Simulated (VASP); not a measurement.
MgSn, 2 atoms in the cell. The structure is tetragonal, space group I4mm (No. 107). Conventional cell: a = 4.238 Å, b = 4.238 Å, c = 5.994 Å, α = 90.00°, β = 90.00°, γ = 90.00°. Around Mg (site symmetry 4mm) lie 5 Sn at 2.77 to 3.01 Å. Around Sn (site symmetry 4mm) lie 5 Mg at 2.77 to 3.01 Å. The cell comes from a database or a generator and needn't be the stable form of this composition. The cell isn't the ideal one: one atom moved.

* Program: VASP 6.6.1
* Task: single point
* Functional: PBEsol
* Potentials or basis: VASP PAW PBE potentials, release 64 (Mg, Sn_d)
* Cutoff: 520 eV
* k mesh: 10 × 10 × 10
* Occupations: gaussian, width 0.1 eV
* Spin: no spin polarisation
* Dipole correction: no
* Further INCAR settings: ALGO = Fast; EDIFF = 1e-07; NBANDS = 15

Potentials or basis: VASP PAW PBE potentials, release 64 (Mg, Sn_d).

The run is started by

```bash
$ cat potpaw_PBE.64/Mg/POTCAR potpaw_PBE.64/Sn_d/POTCAR > POTCAR
$ mpirun -np 1 vasp_std > vasp.out
```

Hardware: 1 thread of AMD EPYC 9R45 96-Core Processor (Zen 5) (shared host).

Estimate the wall time of this run.

It took 52 s on 1 thread of AMD EPYC 9R45 96-Core Processor (Zen 5), with other jobs on the host, peak memory 0.21 GiB. Counts: scf iterations 14, k points 102.
